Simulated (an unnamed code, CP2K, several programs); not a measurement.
Energy against volume for SrGaSnH (P3m1) from a database structure, at fixed shape and fractional coordinates, computed by several methods (PBE and r2SCAN, where shown, with plane waves in the unnamed code); the cell shown is that of r2SCAN. With free coordinates or axes held, a curve is too stiff, and on another method's shape its minimum isn't the method's own volume. Space group P3m1 (No. 156), trigonal; a = 4.449 Å, c = 5.150 Å in the conventional setting, 22.07 Å³ an atom. Sr is surrounded by 3 H at 2.59 Å; Ga is surrounded by 1 H at 1.71 Å and 3 Sn at 2.67 Å; Sn is surrounded by 3 Ga at 2.67 Å; H is surrounded by 1 Ga at 1.71 Å and 3 Sr at 2.59 Å. The values are computed, spin-unpolarised, and not measurements. Energies count from each curve's lowest point; fits are third-order Birch-Murnaghan.

```cif
data_structure
_symmetry_space_group_name_H-M 'P3m1'
_symmetry_Int_Tables_number 156
_cell_length_a 4.4493
_cell_length_b 4.4493
_cell_length_c 5.1496
_cell_angle_alpha 90.000
_cell_angle_beta 90.000
_cell_angle_gamma 120.000
_cell_volume 88.28
loop_
_atom_site_label
_atom_site_type_symbol
_atom_site_symmetry_multiplicity
_atom_site_Wyckoff_symbol
_atom_site_fract_x
_atom_site_fract_y
_atom_site_fract_z
_atom_site_occupancy
Sr1 Sr 1 a 0.00000 0.00000 0.00210 1
Ga1 Ga 1 c 0.66667 0.33333 0.59967 1
Sn1 Sn 1 b 0.33333 0.66667 0.45513 1
H1 H 1 c 0.66667 0.33333 0.93241 1
```

Q: r2SCAN, on the shape of its own relaxed cell, gives
```csv
V (Å³/atom),E (meV/atom)
20.747,13.88
21.409,3.29
22.071,0.00
22.733,2.90
23.395,11.07
```
What equilibrium volume and bulk modulus follow?

A: V₀ = 22.07 Å³ an atom and B₀ = 50 GPa.

light PBE (260 eV and a coarse mesh), on the shape of the cell shown:

| V (Å³/atom) | E (meV/atom) |
| --- | --- |
| 20.305 | 43.57 |
| 21.188 | 16.19 |
| 22.071 | 0.00 |
| 22.954 | 3.57 |
| 23.837 | 12.15 |
| 24.720 | 25.81 |

The points scatter about the fit by more than 0.3 meV an atom, since at so low a cutoff the number of plane waves jumps with the volume, so no fit is quoted.

Q: PBE/DZVP (CP2K), on the shape of the cell shown, gives
```
V (Å³/atom)  E (meV/atom)
     19.423         92.37
     20.747         30.28
     22.071          3.00
     23.395          0.00
     24.720         16.53
```
What equilibrium volume and bulk modulus follow?

A: V₀ = 22.87 Å³ an atom and B₀ = 44 GPa.

Q: PBE/SZV (CP2K), on the shape of the cell shown, gives
```
V (Å³/atom)  E (meV/atom)
     19.423        198.59
     20.747         93.14
     22.071         32.60
     23.395          3.79
     24.720          0.00
```
What equilibrium volume and bulk modulus follow?

A: V₀ = 24.31 Å³ an atom and B₀ = 44 GPa. The lowest point lies at an end of the range, so the fit is barely bracketed.

Q: PBE, on the shape of its own relaxed cell, gives
```tsv
V (Å³/atom)	E (meV/atom)
21.163	12.45
21.839	2.93
22.514	0.00
23.189	2.65
23.865	10.04
```
What equilibrium volume and bulk modulus follow?

A: V₀ = 22.51 Å³ an atom and B₀ = 44 GPa.

Wall time of the runs with 4 atoms in the input, where recorded: PBE single point in the unnamed code (11 runs), 0.86 to 3.2 s each; r2SCAN single point in the unnamed code (5 runs), 6.7 to 7.6 s each. They ran on 2 threads of Arm Neoverse V2. The hosts were shared with other jobs. The unnamed code was a development build.
